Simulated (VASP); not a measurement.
GaAs:

```
Ga As
1.0
     3.99359    0.00000    0.00000
    -1.99680    3.45855    0.00000
     0.00000    0.00000    6.58611
Ga As
2 2
Direct
  0.33333 0.66667 0.99998
  0.66667 0.33333 0.49998
  0.33333 0.66667 0.37402
  0.66667 0.33333 0.87402
```

Measurements of this composition are mostly on another form, of space group No. 216.

* Program: VASP 6.6.1
* Task: relaxation of cell and atoms
* Functional: LDA
* Potentials or basis: VASP PAW LDA potentials, release 64 (Ga_d, As)
* Cutoff: 600 eV
* k mesh: 12 × 12 × 6
* Occupations: gaussian, width 0.01 eV
* Spin: no spin polarisation

At the start: pressure -2.1 GPa; volume 22.74 Å³/atom.

Question: Where does the relaxation end?

Answer: Over 5 steps the energy falls by 4.6 meV/atom and the volume is 22.07 Å³/atom (-2.9 %); space group P6_3mc (No. 186, to 0.05 Å).

The path:
| step | energy change (eV) | largest force (eV/Å) | pressure (GPa) | volume (Å³) |
| --- | --- | --- | --- | --- |
| 1 | 0.0000 | 0.0009 | -2.09 | 90.97 |
| 2 | -0.0148 | 0.0134 | 1.00 | 87.11 |
| 3 | -0.0183 | 0.0086 | 0.00 | 88.25 |
| 4 | -0.0183 | 0.0084 | -0.10 | 88.30 |
| 5 | -0.0183 | 0.0016 | 0.01 | 88.30 |

Final structure:
```
CELL_PARAMETERS angstrom
3.95431 0.00000 0.00000
-1.97715 3.42453 0.00000
0.00000 0.00000 6.52030
ATOMIC_POSITIONS crystal
Ga 0.33333 0.66667 0.00004
Ga 0.66667 0.33333 0.50004
As 0.33333 0.66667 0.37396
As 0.66667 0.33333 0.87396
```

The LDA cell relaxation behind this (4 atoms in its input) needed 8.4 min of wall time on one MPI rank of Intel Xeon Platinum 8488C (Sapphire Rapids). Command: `mpirun -np 1 vasp_std > vasp.out`. The host was shared with other jobs, which can slow a run.
